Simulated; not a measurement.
A run on Al9Si2BO19

```yaml
crystal:
  lattice:
    - [7.585793, -2.896715, 0.0]
    - [7.585793, 2.896715, 0.0]
    - [-0.31689, 0.0, 7.669627]
  atoms:
    - { symbol: Al, position: [0.550692, 0.550692, 0.167176] }
    - { symbol: Al, position: [0.438206, 0.438206, 0.685693] }
    - { symbol: Al, position: [0.864987, 0.37865, 0.83611] }
    - { symbol: Al, position: [0.37865, 0.864987, 0.83611] }
    - { symbol: Al, position: [0.135761, 0.62913, 0.349917] }
    - { symbol: Al, position: [0.62913, 0.135761, 0.349917] }
    - { symbol: Al, position: [0.746781, 0.746781, 0.147189] }
    - { symbol: Al, position: [0.204416, 0.204416, 0.507418] }
    - { symbol: Al, position: [0.702891, 0.702891, 0.503197] }
    - { symbol: Si, position: [0.295534, 0.295534, 0.003628] }
    - { symbol: Si, position: [0.049245, 0.049245, 0.181115] }
    - { symbol: B, position: [0.976519, 0.976519, 0.636666] }
    - { symbol: O, position: [0.549046, 0.549046, 0.762984] }
    - { symbol: O, position: [0.455541, 0.455541, 0.290265] }
    - { symbol: O, position: [0.685803, 0.685803, 0.944325] }
    - { symbol: O, position: [0.318817, 0.318817, 0.453841] }
    - { symbol: O, position: [0.950668, 0.950668, 0.264137] }
    - { symbol: O, position: [0.049777, 0.049777, 0.747886] }
    - { symbol: O, position: [0.191874, 0.191874, 0.926887] }
    - { symbol: O, position: [0.805651, 0.805651, 0.392197] }
    - { symbol: O, position: [0.82219, 0.283925, 0.05505] }
    - { symbol: O, position: [0.283925, 0.82219, 0.05505] }
    - { symbol: O, position: [0.148593, 0.729387, 0.579497] }
    - { symbol: O, position: [0.729387, 0.148593, 0.579497] }
    - { symbol: O, position: [0.078828, 0.539169, 0.133108] }
    - { symbol: O, position: [0.539169, 0.078828, 0.133108] }
    - { symbol: O, position: [0.933047, 0.440924, 0.628191] }
    - { symbol: O, position: [0.440924, 0.933047, 0.628191] }
    - { symbol: O, position: [0.36488, 0.36488, 0.853128] }
    - { symbol: O, position: [0.651317, 0.651317, 0.290715] }
    - { symbol: O, position: [0.125448, 0.125448, 0.333412] }
kpoints:
  mp_grid: { grid: [4, 4, 3] }
scf:
  occupations: { method: fermi_dirac, width: 0.3 }
  n_extra_bands: 0
  max_iter: 75
hamiltonian:
  xc: pbe
  pseudopotentials: { kind: paw }
output:
  forces: true
  stress: true
  populations: true
  efg:
    quadrupole_moments_barn: { Al: 0.1466, B: 0.04059, O: -0.02558 }
    contact_densities: true
```

```sh
dft run input.yaml --threads 1 --pin off --max-ram 2560MiB --backend cpu --events-out ev --progress --plain --runs-dir out
```

Question: What happens when this input is run?

Answer: The input was rejected before any iteration. The input holds no extra empty bands under a smearing of 0.3 eV. The program says:

```
Error: inconsistent input (scf.n_extra_bands, scf.occupations.method): n_bands = 76 leaves no empty band above the 76 bands per channel that the deck's 152 electrons occupy, and the occupations search for the Fermi level (a smearing at a finite width, or tetrahedra): a level found among occupied bands alone can fill a metal as an insulator; raise scf.n_extra_bands until at least 77 bands are solved (omitted, it auto-derives to 115) (see scf.n_extra_bands in the input reference)
```

Against a sound input the change was `scf.n_extra_bands`: not typed → 0; `scf.occupations`: {method: fermi_dirac, width: 0.02} → {method: fermi_dirac, width: 0.3}; `scf.max_iter`: not typed → 75.

With the sound settings the run converges and gives V_zz (10²¹ V/m²) Al1 2.11 (η 0.18), Al2 -2.66 (η 0.73), Al3 1.39 (η 0.61), Al5 -1.27 (η 0.76), Al7 -1.32 (η 0.10), Al8 1.18 (η 0.26), among others; a site carries the number of its first atom in the input.
